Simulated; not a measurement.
CuNi:

```
Cu Ni
1.0
     2.47156    0.00000    0.00000
    -1.23578    2.14044    0.00000
     0.00000    0.00000    4.09997
Cu Ni
1 1
Direct
  0.00000 0.00000 0.50000
  0.66667 0.33333 0.00000
```

The cell comes from a database or a generator and needn't be the stable form of this composition.

Program: an electronic-structure code. Alike in all runs: task single point; level PBE; potentials or basis built-in PAW; cell as given; cutoff (eV) 420; smearing fermi-dirac 0.05 eV. Hardware: 2 threads of Arm Neoverse V1, on a shared host.

Question: Order these runs on this cell by their wall time, lowest first.
A. spin off; k mesh 12 × 12 × 7
B. spin non-collinear, random start; k mesh 9 × 9 × 5
C. spin collinear, ferromagnetic start; fixed moment (μB) 1.2; k mesh 10 × 10 × 6
D. spin collinear, ferrimagnetic start; k mesh 12 × 12 × 7

Answer: A (2.2 s), C (5.3 s), B (14 s), D (31 s).

Caveats: the starting moments weren't kept (some runs); the total moment is fixed, so each spin has its own Fermi level (some runs).
